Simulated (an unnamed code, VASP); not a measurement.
**BN: VASP beside the unnamed code**

Aim: how closely do two programs agree when they are given the same cell, functional and k mesh? The cell is taken from a series of VASP runs on this material, whose earlier steps may have relaxed, scaled or displaced it; both programs get it as it stands. Other levels of theory on this material are compared in a session of their own.

Program: the unnamed code. Level of theory: plane waves, with VASP 6.6.1 beside it; band structure at LDA and dielectric response at LDA. Results are calculated unless marked as measured.

## Step 1: The structure

Symmetry: P6_3/mmc, No. 194, hexagonal system. Conventional cell: a = 2.491 Å, b = 2.491 Å, c = 6.466 Å, α = 90.00°, β = 90.00°, γ = 120.00°. Nearest to B lie 3 N at 1.44 Å. Nearest to N lie 3 B at 1.44 Å. Farther neighbours and most contacts between anions are not listed.

## Step 2: VASP: band structure, LDA

The same path points are solved in both programs, so levels can be compared one by one.

Lines of VASP's logs that name or quote its potential files are left out.

INCAR reads:

```
SYSTEM = BN
PREC = Accurate
ENCUT = 520
EDIFF = 1E-06
NELM = 100
ISMEAR = 0
SIGMA = 0.05
LREAL = .FALSE.
ALGO = Normal
GGA = CA
NBANDS = 22
LORBIT = 11
LWAVE = .FALSE.
LCHARG = .FALSE.
KPAR = 4
```

POSCAR reads:

```
BN
1.0
    2.4906103725      0.0000000000      0.0000000000
   -1.2453051862      2.1569318535      0.0000000000
    0.0000000000      0.0000000000      6.4658836032
B N
2 2
Direct
    0.3333333333      0.6666666667      0.2500000000
    0.6666666667      0.3333333333      0.7500000000
    0.3333333333      0.6666666667      0.7500000000
    0.6666666667      0.3333333333      0.2500000000
```

KPOINTS reads:

```
Automatic mesh
0
Gamma
10 10 4
0 0 0
```

KPOINTS_OPT reads:

```
Line mode
16
Line-mode
Reciprocal
  0.00000000   0.00000000   0.00000000 GAMMA
  0.50000000   0.00000000   0.00000000 M

  0.50000000   0.00000000   0.00000000 M
  0.33333333   0.33333333   0.00000000 K

  0.33333333   0.33333333   0.00000000 K
  0.00000000   0.00000000   0.00000000 GAMMA

  0.00000000   0.00000000   0.00000000 GAMMA
  0.00000000   0.00000000   0.50000000 A

  0.00000000   0.00000000   0.50000000 A
  0.50000000   0.00000000   0.50000000 L

  0.50000000   0.00000000   0.50000000 L
  0.33333333   0.33333333   0.50000000 H

  0.33333333   0.33333333   0.50000000 H
  0.00000000   0.00000000   0.50000000 A

  0.50000000   0.00000000   0.50000000 L
  0.50000000   0.00000000   0.00000000 M

  0.33333333   0.33333333   0.00000000 K
  0.33333333   0.33333333   0.50000000 H
```

The projector-augmented-wave data sets are B and N (LDA family, release 64).

Run with:

```sh
mpirun -np 4 vasp_std
```

Numbers of over 12 decimals in the logs are rounded to 6 here.

What it wrote:

```text
[banner, memory and clock lines left out]
running    4 mpi-ranks, on    1 nodes
 distrk:  each k-point on    1 cores,    4 groups
 distr:  one band on    1 cores,    1 groups

 POSCAR found type information on POSCAR B N
 POSCAR found :  2 types and       4 ions
 LDA part: xc-table for (Slater(with rela. corr.)+CA(PZ))
 , standard interpolation
 POSCAR, INCAR and KPOINTS ok, starting setup
 FFT: planning ... GRIDC
 FFT: planning ... GRID_SOFT
 FFT: planning ... GRID
 WAVECAR not read
 entering main loop
       N       E                     dE             d eps       ncg     rms          rms(c)
DAV:   1     0.375748211696E+02    0.37575E+02   -0.75719E+03  1856   0.675E+02
DAV:   2    -0.402729727541E+02   -0.77848E+02   -0.72973E+02  2364   0.175E+02
DAV:   3    -0.426167190710E+02   -0.23437E+01   -0.23270E+01  2344   0.263E+01
DAV:   4    -0.426249604937E+02   -0.82414E-02   -0.82410E-02  2022   0.183E+00
DAV:   5    -0.426250035684E+02   -0.43075E-04   -0.43075E-04  2380   0.113E-01    0.111E+01
DAV:   6    -0.390698217185E+02    0.35552E+01   -0.29044E+00  1944   0.132E+01    0.484E+00
DAV:   7    -0.386988996299E+02    0.37092E+00   -0.38461E-01  2192   0.387E+00    0.304E+00
DAV:   8    -0.385839579702E+02    0.11494E+00   -0.18518E-01  2184   0.249E+00    0.407E-01
DAV:   9    -0.385807410455E+02    0.32169E-02   -0.76190E-03  2066   0.606E-01    0.204E-01
DAV:  10    -0.385806890550E+02    0.51991E-04   -0.66178E-04  2162   0.149E-01    0.275E-02
DAV:  11    -0.385806784168E+02    0.10638E-04   -0.28871E-05  2088   0.366E-02    0.157E-02
DAV:  12    -0.385806809046E+02   -0.24877E-05   -0.24835E-06  2124   0.938E-03    0.185E-03
DAV:  13    -0.385806809075E+02   -0.28999E-08   -0.33966E-08  1134   0.136E-03
   1 F= -.38580681E+02 E0= -.38580681E+02  d E =-.416975E-21
 Start KPOINTS_OPT (optional k-point list driver)
k-point batch [1-42\144]
       N       E                     dE             ncg
DAV:   1     0.353852460167E+02   -0.25033E+05     1848
DAV:   2    -0.302112330679E+04   -0.30565E+04     2354
DAV:   3    -0.311163248238E+04   -0.90509E+02     2362
DAV:   4    -0.311187292165E+04   -0.24044E+00     1974
DAV:   5    -0.311187371447E+04   -0.79281E-03     2244
DAV:   6    -0.311187371871E+04   -0.42428E-05     2090
DAV:   7    -0.311187371877E+04   -0.62889E-07     1886
[...]
k-point batch [127-144\144]
       N       E                     dE             ncg
DAV:   1     0.138142592907E+05   -0.15303E+05      792
DAV:   2     0.126070331661E+05   -0.12072E+04      966
DAV:   3     0.125688408426E+05   -0.38192E+02     1034
DAV:   4     0.125687322335E+05   -0.10861E+00      800
DAV:   5     0.125687318636E+05   -0.36996E-03      982
DAV:   6     0.125687318617E+05   -0.18475E-05      896
DAV:   7     0.125687318617E+05   -0.20593E-07      786
```

Parts of OUTCAR (step 2):

```text
ion  position               nearest neighbor table
   1  0.333  0.667  0.250-   4 1.44   4 1.44   4 1.44
   2  0.667  0.333  0.750-   3 1.44   3 1.44   3 1.44
   3  0.333  0.667  0.750-   2 1.44   2 1.44   2 1.44
   4  0.667  0.333  0.250-   1 1.44   1 1.44   1 1.44

  LATTYP: Found a hexagonal cell.
 ALAT       =     2.4906103725
 C/A-ratio  =     2.5961040212

 Subroutine GETGRP returns: Found 24 space group operations
 (whereof 12 operations were pure point group operations)

The static configuration has the point symmetry D_3d.
 The point group associated with its full space group is D_6h.

 Found     42 irreducible k-points:

   k-points           NKPTS =     42   k-points in BZ     NKDIM =     42   number of bands    NBANDS=     22

   dimension x,y,z NGX =    20 NGY =   20 NGZ =   48
   dimension x,y,z NGXF=    40 NGYF=   40 NGZF=   96

   ENCUT  =  520.0 eV  38.22 Ry    6.18 a.u.   4.63  4.63 12.02*2*pi/ulx,y,z

   NELECT =      16.0000    total number of electrons

 k-points in reciprocal lattice and weights: Automatic mesh
   0.00000000  0.00000000  0.00000000       0.003
   0.10000000  0.00000000  0.00000000       0.015
   0.20000000  0.00000000  0.00000000       0.015
   0.30000000  0.00000000  0.00000000       0.015
   0.40000000  0.00000000  0.00000000       0.015
   0.50000000  0.00000000  0.00000000       0.007
   0.10000000  0.10000000  0.00000000       0.015
   0.20000000  0.10000000  0.00000000       0.030
   0.30000000  0.10000000  0.00000000       0.030
[...]
0.40000000  0.20000000  0.50000000       0.015
   0.30000000  0.30000000  0.50000000       0.015

 average (electrostatic) potential at core
       1 -33.8530       2 -33.8530       3 -64.4393       4 -64.4393

 E-fermi :   2.8239

 k-point     1 :       0.0000    0.0000    0.0000
  band No.  band energies     occupation
    ...
      4      -1.5978      2.00000
      5       1.1165      2.00000
      6       1.1165      2.00000
      7       1.1644      2.00000
      8       1.1644      2.00000
      9       7.5676      0.00000
     10      12.8635      0.00000
     11      13.9908      0.00000
     12      13.9908      0.00000
     13      14.1456      0.00000
    ...

 k-point     2 :       0.1000    0.0000    0.0000
  band No.  band energies     occupation
    ...
      4      -1.3544      2.00000
      5       0.3363      2.00000
      6       0.3814      2.00000
      7       0.7417      2.00000
      8       0.7968      2.00000
      9       7.9132      0.00000
     10      12.7073      0.00000
     11      13.7945      0.00000
     12      14.0632      0.00000
     13      14.7625      0.00000
    ...

 k-point     3 :       0.2000    0.0000    0.0000
  band No.  band energies     occupation
    ...
      4      -1.5424      2.00000
      5      -1.4770      2.00000
      6      -0.6470      2.00000
      7      -0.0981      2.00000
      8      -0.0307      2.00000
      9       8.8015      0.00000
     10      12.0038      0.00000
     11      12.8466      0.00000
     12      13.3350      0.00000
     13      13.9888      0.00000
    ...

  Total        0.0056789      0.0056789     -0.0113158      0.0000000      0.0000000      0.0000000
  in kB        0.2619433      0.2619433     -0.5219459      0.0000000      0.0000000      0.0000000
  external PRESSURE =       0.0006469 kB  Pullay stress =       0.0000000 kB

  energy-cutoff  :      520.00
  volume of cell :       34.74
      direct lattice vectors                 reciprocal lattice vectors
     2.490610372  0.000000000  0.000000000     0.401508004  0.231810754  0.000000000
    -1.245305186  2.156931854  0.000000000     0.000000000  0.463621509  0.000000000
     0.000000000  0.000000000  6.465883603     0.000000000  0.000000000  0.154657903

 POSITION                                       TOTAL-FORCE (eV/Angst)
 -----------------------------------------------------------------------------------
     -0.00000      1.43795      1.61647         0.000000     -0.000000      0.000000
      1.24531      0.71898      4.84941        -0.000000      0.000000      0.000000
     -0.00000      1.43795      4.84941         0.000000      0.000000      0.000000
      1.24531      0.71898      1.61647        -0.000000      0.000000      0.000000
 -----------------------------------------------------------------------------------
    total drift:                               -0.000000      0.000000      0.000000

  FREE ENERGIE OF THE ION-ELECTRON SYSTEM (eV)
  ---------------------------------------------------
  free  energy   TOTEN  =       -38.5806809075 eV

  energy  without entropy=      -38.5806809075  energy(sigma->0) =      -38.58068091

 total charge
# of ion       s       p       d       tot
------------------------------------------
    1        0.747   1.459   0.000   2.206
    2        0.747   1.459   0.000   2.206
    3        1.216   2.781   0.000   3.997
    4        1.216   2.781   0.000   3.997
--------------------------------------------------
tot          3.927   8.479   0.000  12.407

[... 3 further parts left out ...]
```

The run ends at a pressure of 0.00 GPa.

## Step 3: unnamed code: band structure, LDA

The unnamed code runs on its default PAW (the set named soft_2) files.

The same cell, functional (in two slightly different forms), mesh and smearing now go to the unnamed code, which takes its cutoff from its data sets.

input.yaml reads:

```yaml
crystal:
  lattice:
    - [2.4906103725, 0.0, 0.0]
    - [-1.2453051862, 2.1569318535, 0.0]
    - [0.0, 0.0, 6.4658836032]
  atoms:
    - { symbol: B, position: [0.3333333333, 0.6666666667, 0.25] }
    - { symbol: B, position: [0.6666666667, 0.3333333333, 0.75] }
    - { symbol: "N", position: [0.3333333333, 0.6666666667, 0.75] }
    - { symbol: "N", position: [0.6666666667, 0.3333333333, 0.25] }
hamiltonian:
  xc: lda
  pseudopotentials: { kind: paw }
kpoints:
  mp_grid: { grid: [10, 10, 4] }
  band_path:
    path:
      - [0.0, 0.0, 0.0]
      - [0.13333, 0.0, 0.0]
      - [0.3, 0.0, 0.0]
      - [0.46667, 0.0, 0.0]
      - [0.5, 0.0, 0.0]
      - [0.46667, 0.06667, 0.0]
      - [0.41111, 0.17778, 0.0]
      - [0.35556, 0.28889, 0.0]
      - [0.31111, 0.31111, 0.0]
      - [0.28889, 0.28889, 0.0]
      - [0.17778, 0.17778, 0.0]
      - [0.06667, 0.06667, 0.0]
      - [0.0, 0.0, 0.03333]
      - [0.0, 0.0, 0.2]
      - [0.0, 0.0, 0.36667]
      - [0.0, 0.0, 0.5]
      - [0.16667, 0.0, 0.5]
      - [0.3, 0.0, 0.5]
      - [0.46667, 0.0, 0.5]
      - [0.46667, 0.06667, 0.5]
      - [0.41111, 0.17778, 0.5]
      - [0.35556, 0.28889, 0.5]
      - [0.28889, 0.28889, 0.5]
      - [0.17778, 0.17778, 0.5]
      - [0.06667, 0.06667, 0.5]
      - [0.5, 0.0, 0.46667]
      - [0.5, 0.0, 0.3]
      - [0.5, 0.0, 0.13333]
      - [0.33333, 0.33333, 0.0]
      - [0.33333, 0.33333, 0.16667]
      - [0.33333, 0.33333, 0.33333]
      - [0.33333, 0.33333, 0.5]
    npoints: 1
scf:
  occupations: { method: gaussian, width: 0.05 }
  n_extra_bands: 8
output:
  forces: true
  stress: true
  eigenvalues: true
```

Run with:

```sh
dft run input.yaml --threads 2 --pin off --max-ram 4608MiB --backend cpu --events-out ev --progress --plain --runs-dir out
```

What it wrote:

```text
scf.n_extra_bands = 8 over 8 filled bands (N_el = 16.0): the run solves 16 bands
Engine: dft, aarch64-unknown-linux-gnu
Pseudopotentials: kind: paw
Pseudopotential: B, paw, valence charge 3, recommended cutoff 420 eV (normal), B.paw
Pseudopotential: N, paw, valence charge 5, recommended cutoff 420 eV (normal), N.paw
Functional definition: SPW92
  exchange = slater_x
  correlation = pw_c
Crystal: 4 atoms, lattice volume = 34.735 Å³
Basis set: ecut = 420 eV, 639 PW (Γ)
Bands: 16, of which v1, the nominal top of the filled ones, is band 8 counted from 1 (7 counted from 0)
Symmetry: 24 space group operations
Space group: P63/mmc (ITA 194), of the structure as read, at distance tolerance 3.3e-5 Å
k-points: 42 of 400
Non-local potential: B, projectors of the file, l = 0: 2, l = 1: 2, l = 2: 1
Non-local potential: N, projectors of the file, l = 0: 2, l = 1: 2, l = 2: 1
PAW form: soft (Blöchl's): semilocal exchange-correlation on the pseudo side does not see the compensation charge
PAW frozen core: B, regenerated for the run's functional, and the local potential with it (the file was generated under x = pbe(κ = 0.804, μ = 0.219515), c = pbe(β = 0.066725))
PAW frozen core: N, regenerated for the run's functional, and the local potential with it (the file was generated under x = pbe(κ = 0.804, μ = 0.219515), c = pbe(β = 0.066725))
PAW one-centre angular grid: B, 110 points (default); XC on 64 Gauss nodes
PAW one-centre angular grid: N, 110 points (default); XC on 64 Gauss nodes
Initial density: superposition of atomic densities (neutral atoms: chi_scale 0, normalization atom), corrected by the library's trained network
Initial wavefunctions: pseudopotential atomic-orbital guess
Functional: x = slater, c = lda
SCF iter   1: F=—  HF=-1052.698953 eV  |F-HF|=—  |Δ(HF+E_count)|=         —  Δρ=8.35e-3  dr2=2.22e-2  ethr=1.77e-3  ⟨swp⟩=5.3  Hψ=3236  notcnv=0  defer=48
preconditioner: auto → none  [insulator: Δε(μ)=3.907 eV  Ē_g=18.598 eV  σ=0.050 eV  W_gap=1.00  n_scr=4 (ndim 8)  ℏωp=25.2 eV  f_vac=0.015  D(μ)=0.00/eV (n_scr^D=0)  ε∞_Penn≈2.8]
SCF iter   2: F=—  HF=-1052.693892 eV  |F-HF|=—  |Δ(HF+E_count)|=   5.06e-3  Δρ=3.89e-3  dr2=2.28e-3  ethr=1.39e-4  ⟨swp⟩=3.0  Hψ=1521  notcnv=0  defer=82
SCF iter   3: F=—  HF=-1052.693223 eV  |F-HF|=—  |Δ(HF+E_count)|=   6.70e-4  Δρ=1.49e-3  dr2=3.29e-4  ethr=1.43e-5  ⟨swp⟩=2.4  Hψ=935  notcnv=0  defer=82
SCF iter   4: F=—  HF=-1052.693150 eV  |F-HF|=—  |Δ(HF+E_count)|=   7.33e-5  Δρ=2.77e-4  dr2=1.21e-5  ethr=2.05e-6  ⟨swp⟩=1.0  Hψ=590  notcnv=0  defer=82
SCF iter   5: F=—  HF=-1052.693149 eV  |F-HF|=—  |Δ(HF+E_count)|=   7.56e-7  Δρ=2.51e-5  dr2=9.34e-8  ethr=7.59e-8  ⟨swp⟩=1.9  Hψ=831  notcnv=0  defer=82
SCF iter   6: F=-1052.693149 eV  HF=-1052.693149 eV  |F-HF|=1.34e-9  |Δ(HF+E_count)|=   2.52e-8  Δρ=5.31e-6  dr2=2.96e-9  ethr=5.84e-10  ⟨swp⟩=6.6  Hψ=2866  notcnv=0
SCF 1 converged in 6 iterations: F = -1052.693149 eV  dr2 = 2.96e-9
  greatest PAW one-centre occupation: 0.793 electrons in one spin orbital (limit 2), on the N atom at site 3 (counted from 0), in its partial waves of l = 0
NSCF: frozen V_eff on 32 k-points
SCF converged after 6 iterations
Free energy (F): -1052.693149 eV
Harris-Foulkes:  -1052.693149 eV  (|F-HF|=1.34e-9)
Internal energy: -1052.693149 eV  (E = F + TS)
E sigma→0 (E₀):  -1052.693149 eV
Fermi energy:    6.910542 eV
--- Per-component energies (eV) ---
  E_band       = -36.125790
  E_kinetic    = 367.401409
  E_local      = -671.633965  (includes V_loc(G=0)·N_el)
  E_nonlocal   = 120.066130
  E_hartree    = 212.295808
  E_xc         = -182.505312
  E_vxc        = -227.599330  (∫ρ·V_xc dr)
  E_paw        = -383.687766  (= ΣΔE_a)
  E_vpaw       = -48.951809  (= ΣTr[D̂ρ^β])
  E_aug_tail   = 0.000184  (compensation charges beyond the density's cutoff)
  E_ewald      = -514.881393
  E_core_change = 0.251757  (= ΣΔE_core)
  E_smearing   = -0.000000  (= −TS)
  E_closure    = -0.000000  (closes the sum)
  Σ components = -1052.693149   (vs F -1052.693149, Δ=0.00e0)
--- Forces (eV/Å), atoms counted from 1 ---
  atom   1  B     -0.00000000     0.00000000     0.00000000
  atom   2  B      0.00000000    -0.00000000    -0.00000000
  atom   3  N     -0.00000000     0.00000000     0.00000000
  atom   4  N      0.00000000    -0.00000000    -0.00000000
  max |Σ_I F_I| component: 6.48e-17 eV/Å
--- Stress (GPa, compression-positive) ---
       -0.749800      -0.000000      -0.000000
       -0.000000      -0.749800       0.000000
       -0.000000       0.000000       0.096073
  P = ⅓ Tr σ = -0.4678 GPa (-4.678 kbar)
--- Band table (eV; the first three rows and the last of 42) ---
  k-point 0: bands = [... 4 lower, 3.5240, 3.5240, 3.5716, 3.5716, 9.9787, 15.2582, 16.4215, 16.4215, ... 4 higher]
  k-point 1: bands = [... 4 lower, 3.5307, 3.5307, 3.5641, 3.5641, 10.7561, 14.4117, 16.4431, 16.4431, ... 4 higher]
  k-point 2: bands = [... 4 lower, 3.5479, 3.5479, 3.5479, 3.5479, 12.5582, 12.5582, 16.4973, 16.4973, ... 4 higher]
  k-point 41: bands = [... 4 lower, -1.9390, -1.9390, 4.6387, 4.6387, 9.5315, 9.5315, 16.6551, 16.6551, ... 4 higher]
```

Elapsed: 1.8 s, on 2 threads of Arm Neoverse N1, shared host; peak memory 0.26 GiB.

In the SCF lines HF is the Harris–Foulkes energy and dr2 the Hartree energy of the density residual, in eV; the loop may stop once dr2 is under the threshold and the program's other checks hold. Hψ counts applications of the Hamiltonian.

## Step 4: Comparison

Known differences besides the potentials themselves: the two LDA forms differ slightly; the cutoff is 420 eV in the unnamed code and 520 eV in VASP; VASP's log shows a relativistic correction to its local exchange, the unnamed code's none. Total energies have different zeros and are not compared.

Compared:

```
                                        quantity  unnamed  VASP  difference
                                  pressure (GPa)   -0.47   0.00       -0.47
pressure without the unnamed code's Pulay correction (GPa)   -1.25   0.00       -1.25
                   gap over the path points (eV)   4.038  4.023      +0.015
```

Levels at points of the path, from each program's valence-band top (eV; 4 filled, then empty):

```
k (reciprocal lattice)                                   unnamed                                      VASP
     0.000 0.000 0.000  -1.36 -1.36 -1.31 -1.31 5.10 10.38 11.54  -1.36 -1.36 -1.32 -1.32 5.09 10.38 11.51
     0.133 0.000 0.000  -2.68 -2.63 -1.99 -1.93 5.69 10.07 11.19  -2.69 -2.64 -1.99 -1.93 5.68 10.08 11.17
     0.300 0.000 0.000    -4.20 -3.43 -3.35 -2.05 7.57 7.59 8.33    -4.20 -3.43 -3.35 -2.05 7.57 7.58 8.33
     0.467 0.000 0.000    -4.20 -4.12 -1.77 -0.47 4.18 5.77 9.54    -4.20 -4.12 -1.77 -0.47 4.16 5.76 9.53
     0.500 0.000 0.000    -4.23 -4.14 -1.62 -0.42 4.04 5.65 9.61    -4.23 -4.14 -1.62 -0.42 4.02 5.64 9.60
     0.467 0.067 0.000    -4.48 -4.39 -1.55 -0.38 4.09 5.63 9.93    -4.48 -4.39 -1.55 -0.38 4.08 5.62 9.92
     0.411 0.178 0.000   -5.70 -5.61 -1.10 -0.14 4.35 5.43 11.39   -5.71 -5.61 -1.11 -0.14 4.34 5.42 11.39
     0.356 0.289 0.000   -6.95 -6.91 -0.41 -0.02 4.65 4.97 10.46   -6.95 -6.91 -0.41 -0.02 4.64 4.97 10.44
     0.311 0.311 0.000    -6.96 -6.95 -0.46 0.00 4.68 4.99 10.45    -6.96 -6.96 -0.46 0.00 4.67 4.98 10.43
     0.289 0.289 0.000    -6.65 -6.62 -0.93 0.00 4.76 5.31 10.84    -6.66 -6.62 -0.93 0.00 4.75 5.30 10.81
```

Among the levels compared at these points, filled levels agree within 8 meV and empty ones within 30 meV. The unnamed code's pressure holds a Pulay correction of 0.78 GPa; VASP's holds none.

(Continued in part 2 of 2.)

[Lines on the potential files, build, host, timing and source positions are cut from VASP's logs without a mark.]

[Logs are printed without paths, hosts, clocks, repeated set-up lines and the standing remarks that a program may print on its own settings, such as how far it seeks lower states.]

[Hosts, paths, dates, database ids (printed as entryN), source tags and the programs' standing remarks are cut or masked in the printed files.]
